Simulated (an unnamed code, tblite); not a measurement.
# ZnGa₂S₄ with GFN1-xTB from a Python script

These are simulated results from tblite 0.8.0, not measurements. The cell began as a database structure and was relaxed with r2SCAN in plane waves (unnamed code). It may be hypothetical. All runs are without spin polarisation.

Space group I-42m (No. 121), tetragonal; conventional cell a = 5.192 Å, c = 10.798 Å, 20.79 Å³ an atom. Zn has 4 S at 2.33 Å; Ga has 4 S at 2.29 Å; S has 2 Ga at 2.29 Å and 1 Zn at 2.33 Å.

tblite solves periodic systems at the zone centre alone, so the script builds a cluster of 2×2×1 conventional cells (56 atoms), which folds in a coarse mesh of k points.

The script, run.py:

```python
import json
from ase import Atoms
from ase.build import make_supercell
from ase.units import Bohr, GPa, Hartree
from tblite.interface import Calculator

atoms = Atoms(['Zn', 'Ga', 'Ga', 'S', 'S', 'S', 'S'],
              cell=[[-2.59584794, 2.59584794, 5.39905069], [2.59584794, -2.59584794, 5.39905069], [2.59584794, 2.59584794, -5.39905069]],
              scaled_positions=[[0.5, 0.5, 0.0], [0.75, 0.25, 0.5], [0.25, 0.75, 0.5], [0.116174282, 0.116174282, 0.478289026], [0.362114743, 0.883825718, 0.0], [0.637885257, 0.637885257, 0.521710974], [0.883825718, 0.362114743, 0.0]],
              pbc=True)
cluster = make_supercell(atoms, [[0, 2, 2], [2, 0, 2], [1, 1, 0]])
calc = Calculator('GFN1-xTB', cluster.numbers, cluster.positions / Bohr, lattice=cluster.cell[:] / Bohr, periodic=cluster.pbc)
calc.set('temperature', 0.02 / Hartree)
calc.set('max-iter', 150)
res = calc.singlepoint()
levels = res.get('orbital-energies') * Hartree
nv = round(res.get('orbital-occupations').sum() / 2)
cells = len(cluster) // len(atoms)
out = {'energy_per_cell': res.get('energy') * Hartree / cells, 'homo': levels[nv - 1], 'lumo': levels[nv],
       'stress': (-res.get('virial') * Hartree / cluster.get_volume() / GPa).tolist(), 'charges': res.get('charges')[:len(atoms)].tolist(), 'electrons': 2 * nv / cells}
json.dump(out, open('results.json', 'w'))
for key, value in out.items():
    print(key, value)
```

Command: `python run.py`.

What it printed:

```
------------------------------------------------------------
  cycle        total energy    energy error   density error
------------------------------------------------------------
      1     -145.4991381798  -1.4547416E+02   5.7064549E-01
      2     -145.6598428754  -1.6070470E-01   3.5957328E-01
      3     -148.1485734528  -2.4887306E+00   2.5006992E-01
      4     -148.9514775091  -8.0290406E-01   2.1268947E-02
      5     -148.9507324850   7.4502412E-04   2.0114742E-02
      6     -148.9559600219  -5.2275369E-03   5.1448345E-03
      7     -148.9562874015  -3.2737959E-04   6.8901889E-04
      8     -148.9562942661  -6.8645963E-06   2.8261138E-04
      9     -148.9562961238  -1.8576931E-06   6.0323932E-05
     10     -148.9562961517  -2.7857993E-08   2.3421280E-05
     11     -148.9562961722  -2.0551767E-08   8.6450203E-06
------------------------------------------------------------

energy_per_cell -506.6634094877486
homo -11.65276396702843
lumo -10.095124835536138
stress [[4.26899732970873, 7.739618663926122e-06, -2.709944961869637e-06], [7.739618663657389e-06, 4.2689973297135975, -2.709944839077061e-06], [-2.7099449619190824e-06, -2.7099448394924622e-06, 3.1730388692315263]]
charges [0.3523355807854084, 0.19772479659717163, 0.1977247965968862, -0.18696060987552698, -0.1869681977044544, -0.1869531219902121, -0.18696819770427614]
electrons 32.0
```

The cycle table is in hartree for the whole cluster, and the lines after it are in eV (the energy for one cell). The printed stress is in GPa and positive in compression, and the pressure is its mean diagonal.

GFN1-xTB gives a gap of 1.56 eV. On the same cell, plane-wave PBE (unnamed code, 8×8×8 k points and the special points) gives a gap of 2.01 eV and r2SCAN a gap of 2.49 eV; on shared hosts these took about 45 and 92 core-seconds on the 7-atom cell. Semilocal gaps usually lie below measured ones. xTB was fitted to molecules, so gaps, charges and pressures of solids can be far off, and the gap also depends on the size of the cluster.

The same script was run on cells scaled at fixed shape and fractional coordinates:

| volume (Å³/atom) | energy (meV/atom) | pressure (GPa, positive in compression) | gap (eV) |
| --- | --- | --- | --- |
| 18.29 | 164.0 | 18.93 | 1.99 |
| 19.54 | 53.1 | 10.10 | 1.75 |
| 20.79 | 0.0 | 3.90 | 1.56 |
| 22.04 | -12.3 | -0.50 | 1.39 |
| 23.28 | 4.7 | -3.68 | 1.26 |

A Birch-Murnaghan fit puts the minimum at 21.87 Å³/atom, 5.2 % above the given cell, with a bulk modulus of 68.1 GPa at fixed shape.

xTB was fitted mostly to molecules, and a small cluster samples few k points, so gaps, pressures and kinks along a curve can be far from a solid's.

The runs are scalar-relativistic, without spin-orbit coupling.
